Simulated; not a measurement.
A series in volume ratio on LaOF

Results calculated with an electronic-structure code, not measured. Plane-wave density functional theory, PAW datasets, Gaussian smearing 0.05 eV: equation of state, the given zero-pressure cell scaled in volume with shape and atoms relaxed.

The cell before it is scaled or strained (space group R-3m, No. 166):
```
CELL_PARAMETERS angstrom
2.02450 1.16880 6.74030
-2.02450 1.16880 6.74030
0.00000 -2.33760 6.74030
ATOMIC_POSITIONS crystal
La 0.24190 0.24190 0.24190
La 0.75810 0.75810 0.75810
O 0.12280 0.12280 0.12280
O 0.87720 0.87720 0.87720
F 0.37060 0.37060 0.37060
F 0.62940 0.62940 0.62940
```

Settings of every row: functional r2SCAN; exact exchange fraction 0; fraction rule fixed; exchange screening 0 Å⁻¹; dispersion none; spin treatment none; moment partition spheres; spin axis none; wave cutoff 500 eV; k mesh 8x8x8.

Atom hubbard u: 0 on all atoms.

Limits: no spin-orbit coupling, which matters for these elements.

| row | volume ratio | V (Å³/atom) | energy above given cell (meV per atom) | pressure (GPa) |
| --- | --- | --- | --- | --- |
| 1 | 0.96 | 15.311 | 10.24 | 5.36 |
| 2 | 0.98 | 15.63 | 2.45 | 2.52 |
| 3 | 1 | 15.949 | 0 | -0.01 |
| 4 | 1.02 | 16.268 | ? | ? |
| 5 | 1.04 | 16.587 | 8.75 | -4.2 |

Question: what energy above given cell and pressure should row 4 give?

Worked fit of energy above given cell. Take u = (V_r/V)^(2/3) − 1 with V_r = 15.79 Å³ an atom, which is twice the finite (Eulerian) strain; such expansions in the strain, on which the Birch-Murnaghan equation of state is built, carry the rest volume and the bulk modulus. The shown rows have u = 0.02075, 0.00681, -0.00666, -0.0323. Least squares give energy above given cell = 0.602 + 183.77 × u + 13503.4 × u² meV per atom; a straight line predicts inner rows, each left out in turn, worse (root mean square 5.9 against 0.06 meV per atom). The rows lie off it by 0.01, -0.03, 0.02, 0.00. Its lowest point lies at u = -0.0068, or V = 15.95 Å³ an atom, and the curvature there gives the bulk modulus with shape and atoms relaxed, B = (4/9)(1 + u)² E″(u)/V = 119 GPa. The withheld row has u = -0.01969, so the fit gives 0.602 + 183.77 × (-0.01969) + 13503.4 × (-0.01969)² = 2.22 meV per atom.

The calculation gave 2.29 meV per atom. The fit lies 0.07 meV per atom (3.1 % of the value, 0.68 % of the column's range) below it; its largest miss of a shown row is 0.03 meV per atom.

Worked fit of pressure. Take u = (V_r/V)^(2/3) − 1 with V_r = 15.79 Å³ an atom, which is twice the finite (Eulerian) strain; such expansions in the strain, on which the Birch-Murnaghan equation of state is built, carry the rest volume and the bulk modulus. The shown rows have u = 0.02075, 0.00681, -0.00666, -0.0323. Least squares give pressure = 1.213 + 187.28 × u + 609.3 × u² GPa; a straight line predicts inner rows, each left out in turn, worse (root mean square 0.27 against 0.007 GPa). All shown rows lie on it to the printed digit. The pressure vanishes at u = -0.0066, or V = 15.95 Å³ an atom, and there the bulk modulus with shape and atoms relaxed is B = −V dP/dV = (2/3)(1 + u) dP/du = 119 GPa. The withheld row has u = -0.01969, so the fit gives 1.213 + 187.28 × (-0.01969) + 609.3 × (-0.01969)² = -2.24 GPa.

The calculation gave -2.24 GPa. The fit meets it to the printed digit.

Cost: 5 of the runs behind this (r2SCAN fixed-volume relaxation; inputs of 6 atoms) took 14 to 21 s of wall time each (median 21 s), on 8 threads of Arm Neoverse V2. Launch command: `dft run input.yaml --threads 8 --pin off --max-ram 12288MiB --backend cpu --events-out ev --progress --plain --runs-dir out`. The hosts were shared with other jobs. The program was a development build.
